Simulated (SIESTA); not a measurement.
Wanted: the native input for a SIESTA 5.4.2 run.

| Quantity | Value |
| --- | --- |
| Task | band structure |
| Functional | PBEsol |
| Potentials or basis | PseudoDojo 0.4 standard (PBEsol files) |
| Basis | DZP (energy shift 0.003 Ry; two zetas on semicore shells) |
| Grid cutoff | 500 Ry |
| Energy shift | 0.003 Ry |
| k mesh | 7 × 7 × 4 |
| Occupations | fermi-dirac, width 0.05 eV |
| Spin | no spin polarisation |

InP:

```
In P
1.0
     4.16811    0.00000    0.00000
    -2.08406    3.60969    0.00000
     0.00000    0.00000    6.83999
In P
2 2
Direct
  0.33333 0.66667 0.00020
  0.66667 0.33333 0.50020
  0.33333 0.66667 0.37480
  0.66667 0.33333 0.87480
```

Measurements of this composition are mostly on another form, of space group No. 216.

These files were run (other wordings do the same):

InP.fdf

```
SystemName                      InP
SystemLabel                     InP
NumberOfSpecies                 2
NumberOfAtoms                   4
%block ChemicalSpeciesLabel
  1  49 In
  2  15 P
%endblock ChemicalSpeciesLabel

LatticeConstant                 1.0 Ang
%block LatticeVectors
     4.1681106533     0.0000000000     0.0000000000
    -2.0840553266     3.6096897115     0.0000000000
     0.0000000000     0.0000000000     6.8399900700
%endblock LatticeVectors
AtomicCoordinatesFormat         Fractional
%block AtomicCoordinatesAndAtomicSpecies
     0.3333333333     0.6666666667     0.0001962500  1  In
     0.6666666667     0.3333333333     0.5001962500  1  In
     0.3333333333     0.6666666667     0.3748047500  2  P
     0.6666666667     0.3333333333     0.8748047500  2  P
%endblock AtomicCoordinatesAndAtomicSpecies

%block kgrid.MonkhorstPack
    7   0   0  0.0
    0   7   0  0.0
    0   0   4  0.0
%endblock kgrid.MonkhorstPack
XC.Functional                   GGA
XC.Authors                      PBEsol
PAO.BasisSize                   DZP
PAO.EnergyShift                 0.003 Ry
Mesh.Cutoff                     500 Ry
OccupationFunction              FD
ElectronicTemperature           0.05 eV
MaxSCFIterations                120
SCF.MustConverge                false
SCF.Mixer.Method                Pulay
SCF.Mixer.Weight                0.25
SCF.Mixer.History               8
SCF.DM.Tolerance                5.0e-05
SCF.H.Tolerance                 1.0e-03 eV
WriteForces                     true
Charge.Mulliken                 end
BandLinesScale                  ReciprocalLatticeVectors
%block BandLines
    1    0.000000   0.000000   0.000000  \Gamma
   11    0.500000   0.000000   0.000000  M
    7    0.333333   0.333333   0.000000  K
   13    0.000000   0.000000   0.000000  \Gamma
    6    0.000000   0.000000   0.500000  A
   11    0.500000   0.000000   0.500000  L
    7    0.333333   0.333333   0.500000  H
   13    0.000000   0.000000   0.500000  A
    1    0.500000   0.000000   0.500000  L
    6    0.500000   0.000000   0.000000  M
    1    0.333333   0.333333   0.000000  K
    6    0.333333   0.333333   0.500000  H
%endblock BandLines
%block PAO.Basis
  In 4
  n=5 0 2
    6.955 0.000
  n=5 1 2
    9.500 0.000
  n=4 2 2
    4.114 0.000
  n=5 2 1
    9.500
%endblock PAO.Basis
```

Potentials or basis: PseudoDojo 0.4 standard (PBEsol files), DZP (energy shift 0.003 Ry; two zetas on semicore shells).

Launch:

```bash
$ siesta < InP.fdf > InP.out 2>&1
```

Results of the run:

```json
{
  "Pressure": "-0.5 GPa",
  "Largest force": "0.005 eV/Å",
  "Band gap on the k mesh": "0.65 eV, direct",
  "Band gap along the path": "0.65 eV, direct"
}
```

Caveat: spin-orbit coupling is left out, which moves the levels of the heavy elements; the basis of atomic orbitals isn't converged, which shifts pressures, moduli and gaps.

It took 56 s on 1 thread of Arm Neoverse V2, with other jobs on the host, peak memory 0.36 GiB.
